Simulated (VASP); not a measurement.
Crystal: SiO2.

```
CELL_PARAMETERS angstrom
4.23317 0.00000 0.00000
0.00000 4.23317 0.00000
0.00000 0.00000 2.69349
ATOMIC_POSITIONS crystal
Si 0.00000 0.00000 0.00000
Si 0.50000 0.50000 0.50000
O 0.80684 0.19316 0.50000
O 0.30684 0.30684 0.00000
O 0.19316 0.80684 0.50000
O 0.69316 0.69316 0.00000
```

The cell comes from a database or a generator and needn't be the stable form of this composition.

| Quantity | Value |
| --- | --- |
| Program | VASP 6.6.1 |
| Task | relaxation of cell and atoms |
| Functional | PBE |
| Dispersion | D3(BJ) |
| Potentials or basis | VASP PAW PBE potentials, release 64 (Si, O) |
| Cutoff | 600 eV |
| k mesh | 6 × 6 × 8 |
| Occupations | gaussian, width 0.02 eV |
| Spin | no spin polarisation |

At the start: pressure -5.1 GPa; volume 8.04 Å³/atom.

**Question.** How do energy, volume and symmetry change on relaxing?

**Answer.** Over 6 steps the energy falls by 2.5 meV/atom and the volume is 7.89 Å³/atom (-1.9 %); space group P4_2/mnm (No. 136, to 0.05 Å).

The path:
```csv
step,energy change (eV),largest force (eV/Å),pressure (GPa),volume (Å³)
1,0.0000,0.0076,-5.09,48.27
2,0.0052,0.2616,6.47,46.50
3,-0.0133,0.1218,0.00,47.45
4,-0.0150,0.0161,0.02,47.35
5,-0.0150,0.0194,0.01,47.35
6,-0.0151,0.0039,-0.01,47.34
```

Final structure:
```yaml
crystal:
  lattice:
    - [4.19916, 0.00000, 0.00000]
    - [0.00000, 4.19916, 0.00000]
    - [0.00000, 0.00000, 2.68481]
  atoms:
    - { symbol: Si, position: [0.00000, 0.00000, 0.00000] }
    - { symbol: Si, position: [0.50000, 0.50000, 0.50000] }
    - { symbol: O, position: [0.80596, 0.19404, 0.50000] }
    - { symbol: O, position: [0.30596, 0.30596, 0.00000] }
    - { symbol: O, position: [0.19404, 0.80596, 0.50000] }
    - { symbol: O, position: [0.69404, 0.69404, 0.00000] }
```

Cost: the PBE+D3(BJ) cell relaxation behind this (6 atoms in its input) took 2 min on 2 MPI ranks of Intel Xeon Platinum 8375C (Ice Lake). Launch command: `mpirun -np 2 vasp_std > vasp.out`. The host was shared with other jobs, which can slow a run.
